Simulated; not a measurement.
A 5-atom cell of SrZn₂N₂ (P-3m1) from a materials database was relaxed with 4 functionals, cell and atoms free, the symmetry of the start kept (meshes: PBE 12×12×4, r2SCAN 12×12×4, PBEsol 12×12×4, LDA 12×12×4). Spin-unpolarised throughout; all numbers are computed.

The PBE result:
```cif
data_structure
_symmetry_space_group_name_H-M 'P-3m1'
_symmetry_Int_Tables_number 164
_cell_length_a 3.5651
_cell_length_b 3.5651
_cell_length_c 6.2686
_cell_angle_alpha 90.000
_cell_angle_beta 90.000
_cell_angle_gamma 120.000
_cell_volume 69.00
loop_
_atom_site_label
_atom_site_type_symbol
_atom_site_symmetry_multiplicity
_atom_site_Wyckoff_symbol
_atom_site_fract_x
_atom_site_fract_y
_atom_site_fract_z
_atom_site_occupancy
Sr1 Sr 1 b 0.00000 0.00000 0.50000 1
Zn1 Zn 2 d 0.66667 0.33333 0.12918 1
N1 N 2 d 0.66667 0.33333 0.77472 1
```

The symmetry is P-3m1 (No. 164, trigonal); a = 3.565 Å, c = 6.269 Å in the conventional setting, 13.80 Å³ an atom. Around Sr lie 6 N at 2.68 Å; around Zn lie 4 N at 2.14–2.22 Å; around N lie 4 Zn at 2.14–2.22 Å and 3 Sr at 2.68 Å.

Q: Order the functionals by the relaxed volume, smallest first.
A. PBEsol
B. r2SCAN
C. LDA
D. PBE

A: C (12.72 Å³/atom), A (13.17 Å³/atom), B (13.41 Å³/atom), D (13.80 Å³/atom).

Q: How does the cell change with LDA?

A: a = 3.463 Å, c = 6.124 Å; the volume differs by -7.8 % from PBE's. Sr is surrounded by 6 N at 2.62 Å; Zn is surrounded by 4 N at 2.08–2.17 Å; N is surrounded by 4 Zn at 2.08–2.17 Å and 3 Sr at 2.62 Å.

Q: How does the cell change with PBEsol?

A: a = 3.506 Å, c = 6.185 Å; the volume differs by -4.6 % from PBE's. Around Sr lie 6 N at 2.65 Å; around Zn lie 4 N at 2.11–2.19 Å; around N lie 4 Zn at 2.11–2.19 Å and 3 Sr at 2.65 Å.

Q: Held at the r2SCAN cell, what mean stress do LDA and PBE find, and does its sign point to their own minimum?

A: Yes. LDA -6.47 GPa, and its relaxed volume is -5.2 % from r2SCAN's; PBE +3.48 GPa, and its relaxed volume is +2.9 % from r2SCAN's. Compression counts positive, so a positive stress asks for a larger cell.

Wall times with 5 atoms in the input: LDA single point, 2.7 s; PBE band structure, 3.5 s; PBE relaxation, 13 s; LDA relaxation, 19 s; PBEsol relaxation, 19 s; r2SCAN relaxation, 27 s. They ran on 4 threads of Arm Neoverse V1. Launch command: `dft run input.yaml --threads 4 --pin off --max-ram 5529MiB --backend cpu --events-out ev --progress --plain --runs-dir out`. This isn't a like-for-like benchmark. The hosts were shared, and the program was a development build.
